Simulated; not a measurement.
Starting structure of a cell relaxation (symmetry kept):

```
Cr B
1.0
    -2.59250    2.59250    2.15800
     2.59250   -2.59250    2.15800
     2.59250    2.59250   -2.15800
Cr B
4 2
Direct
  0.66700 0.16700 0.83400
  0.16700 0.33300 0.50000
  0.33300 0.83300 0.16600
  0.83300 0.66700 0.50000
  0.25000 0.25000 0.00000
  0.75000 0.75000 0.00000
```

Computed with DFT PBE, scalar-relativistic, plane waves, PAW.

Cutoff 420 eV; k points 10×10×10 on the computed 6-atom cell (Γ-centred); Gaussian smearing, width 0.10 eV; no spin polarisation.

What does it relax to?

The volume falls by 0.28 Å³/atom to 9.39 Å³/atom, and the energy falls by 7.2 meV/atom. Final structure:
```
CELL_PARAMETERS angstrom
-2.56733 2.56733 2.13747
2.56733 -2.56733 2.13747
2.56733 2.56733 -2.13747
ATOMIC_POSITIONS crystal
Cr 0.66600 0.16600 0.83200
Cr 0.16600 0.33400 0.50000
Cr 0.33400 0.83400 0.16800
Cr 0.83400 0.66600 0.50000
B 0.25000 0.25000 0.00000
B 0.75000 0.75000 0.00000
```

Cost: 1 run of about 1.4 core-minutes, on Arm Neoverse V1 (shared hosts).